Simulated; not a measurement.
**LiSn₄Ir, relaxation**

Launch command:

```bash
dft run input.yaml --threads 2 --pin off --max-ram 3584MiB --backend cpu --events-out ev --progress --plain --runs-dir out
```

Input:

```yaml
crystal:
  lattice:
    - [0.0, 6.57447, 0.0]
    - [6.57447, 0.0, 0.0]
    - [3.287235, 3.287235, -5.658725]
  atoms:
    - { symbol: Ir, position: [0.25, 0.25, 0.5] }
    - { symbol: Ir, position: [0.75, 0.75, 0.5] }
    - { symbol: Li, position: [0.0, 0.0, 0.0] }
    - { symbol: Li, position: [0.5, 0.5, 0.0] }
    - { symbol: Sn, position: [0.7095, 0.5245, 0.266] }
    - { symbol: Sn, position: [0.5245, 0.0245, 0.266] }
    - { symbol: Sn, position: [0.0245, 0.2095, 0.266] }
    - { symbol: Sn, position: [0.2095, 0.7095, 0.266] }
    - { symbol: Sn, position: [0.7905, 0.2905, 0.734] }
    - { symbol: Sn, position: [0.9755, 0.7905, 0.734] }
    - { symbol: Sn, position: [0.4755, 0.9755, 0.734] }
    - { symbol: Sn, position: [0.2905, 0.4755, 0.734] }
  symmetry: { tolerance: 0.0003 }
kpoints:
  mp_grid: { grid: [5, 5, 5], shift: [0, 0, 0] }
magnetization:
  spin_polarized: false
scf:
  occupations: { method: fermi_dirac }
  lower_state_search: "off"
hamiltonian:
  pseudopotentials: { kind: paw }
  xc: pbe
basis:
  ecutwfc: 420
  fft_grid_basis: typed
relax:
  max_steps: 60
  cell: { p_target: 0.0 }
  f_tol: 0.03
output:
  forces: true
  stress: true
  eigenvalues: true
  bader: true
  populations: true
  elf: true
  write_potential: true
  volumetric_format: npy
  dos:
    e_range: [-12, 8]
    de: 0.05
    projected: { site_lists: { Ir: [Ir], Li: [Li], Sn: [Sn] } }
  write_density: true
checkpoint:
  read: saved_state
```

Origin of the cell: a database entry, scaled a little.

The smearing width isn't typed, so it takes its default of 0.1 eV.

The saved state is a converged single point of the same cell.

Steps («new basis» is an SCF on plane waves selected anew at the same cell):

| step | ΔF (meV/atom) | max force component (eV/Å) | P (GPa) | volume (Å³) | SCF iterations | step was |
| --- | --- | --- | --- | --- | --- | --- |
| 1 | 0.0 | 0.090 | 3.86 | 244.59 | 7 | accepted |
| 2 | 11.5 | 0.116 | -3.97 | 276.78 | 7 | rejected |
| 3 | -12.5 | 0.013 | -0.19 | 258.22 | 10 | accepted |
| 4 | -12.6 | 0.002 | -0.03 | 257.50 | 6 | accepted |
| 5 | -13.0 | 0.002 | -0.04 | 257.50 | 6 | new basis |
| 6 | -13.0 | 0.001 | 0.00 | 257.33 | 6 | accepted |
| 7 | -13.0 | 0.001 | 0.00 | 257.33 | 7 | new basis |

Before:

Space group I4/mcm (No. 140); the run's cell has a = 6.574 Å, b = 6.574 Å, c = 7.323 Å, α = 63.33°, β = 63.33°, γ = 90.00°. Shortest distances: Ir–Sn 2.81 Å, Ir–Li 2.83 Å, Li–Sn 2.90 Å, Sn–Sn 2.93 Å.

After:

Space group I4/mcm (No. 140); the run's cell has a = 6.680 Å, b = 6.680 Å, c = 7.454 Å, α = 63.38°, β = 63.38°, γ = 90.00°. Shortest distances: Ir–Sn 2.84 Å, Ir–Li 2.88 Å, Li–Sn 2.96 Å, Sn–Sn 3.00 Å.

```yaml
crystal:
  lattice:
    - [0.00000, 6.68045, 0.00000]
    - [6.68045, 0.00000, 0.00000]
    - [3.34022, 3.34022, -5.76610]
  atoms:
    - { symbol: Ir, position: [0.25000, 0.25000, 0.50000] }
    - { symbol: Ir, position: [0.75000, 0.75000, 0.50000] }
    - { symbol: Li, position: [0.00000, 0.00000, 0.00000] }
    - { symbol: Li, position: [0.50000, 0.50000, 0.00000] }
    - { symbol: Sn, position: [0.70620, 0.52327, 0.27053] }
    - { symbol: Sn, position: [0.52327, 0.02327, 0.27053] }
    - { symbol: Sn, position: [0.02327, 0.20620, 0.27053] }
    - { symbol: Sn, position: [0.20620, 0.70620, 0.27053] }
    - { symbol: Sn, position: [0.79380, 0.29380, 0.72947] }
    - { symbol: Sn, position: [0.97673, 0.79380, 0.72947] }
    - { symbol: Sn, position: [0.47673, 0.97673, 0.72947] }
    - { symbol: Sn, position: [0.29380, 0.47673, 0.72947] }
```

* Free energy lowered by: 13.0 meV/atom
* Volume change: 5.21 %
* Final pressure: 0.00 GPa
* Relaxation steps listed: 7
* Formation energy (elements under the same functional, gases as molecules, uncorrected): -0.294 eV/atom

Caveats: no moments, though an odd count or open d shells may carry them; no spin-orbit coupling, though heavy elements are present; the relaxation held the start's symmetry, so the end may be a saddle point.

Time: 2.2 min on 2 threads of Arm Neoverse V2, on a shared host, peak memory 0.84 GiB, from a saved density.
